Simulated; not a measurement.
Runs of the program on InAs. The structure is cubic, space group F-43m (No. 216). The conventional cell has a = 6.036 Å, b = 6.036 Å, c = 6.036 Å, α = 90.00°, β = 90.00°, γ = 90.00°. Around In (site symmetry -43m) lie 4 As at 2.61 Å. As (site symmetry -43m) has 4 In at 2.61 Å as nearest neighbours.

| task | level | spin | cell | k mesh | smearing | points for each segment of the path | other keys | mesh quality | gap on the mesh (eV) | pressure (GPa) |
| --- | --- | --- | --- | --- | --- | --- | --- | --- | --- | --- |
| atomic charges | LDA | SOC, no magnetisation | as given | 8 × 8 × 8 | methfessel-paxton 0.1 eV | - | - | not flagged | none | -0.3 |
| single point | BLYP | SOC, no magnetisation | as given | 8 × 8 × 8 | fermi-dirac 0.1 eV | - | - | not flagged | none | 7.4 |
| atomic charges | revPBE+D4 | off | atoms moved at random, drawn with an rms of 0.1 Å | 6 × 6 × 6 | tetrahedron | - | - | not flagged | 0.20 | 2.6 |
| band structure | revPBE | collinear, zero start | as given | 4 × 4 × 4 | gaussian 0.05 eV | 4 | hamiltonian.xc = revpbe | coarse | none | (a) |

Alike in all rows: potentials or basis built-in PAW; cutoff (eV) 420.

Q: Estimate the missing entries.

A: (a) 6.1.

Caveats: some runs use coarse meshes; the PAW data sets come from PBE, with cores solved anew for the run's functional, which leaves a small shift of forces and pressure; this crystal is a semiconductor, whose small gap the functional closes, so the metal is an error of the method (some runs); spin-orbit coupling is left out, which moves the levels of the heavy elements (some runs); with tetrahedron occupations forces and stress needn't match the slope of the energy (some runs).

A k mesh can miss the band edges, and rows without SOC leave out spin-orbit coupling on As, In.

A gap of «none» marks a metal or a gap under the smearing width.

Runs at the PBE level aren't shown here.

Run times: 4 timed runs behind this (inputs of 2 atoms) took 3.6 to 34 s of wall time each, on one thread of Arm Neoverse V1. Of these: revPBE band structure, 3.6 s; BLYP single point with spin-orbit coupling, 14 s. Launch command: `dft run input.yaml --threads 1 --pin off --max-ram 2560MiB --backend cpu --events-out ev --progress --plain --runs-dir out`. Each time covers all that its run computed. The hosts were shared, and the program was a development build.
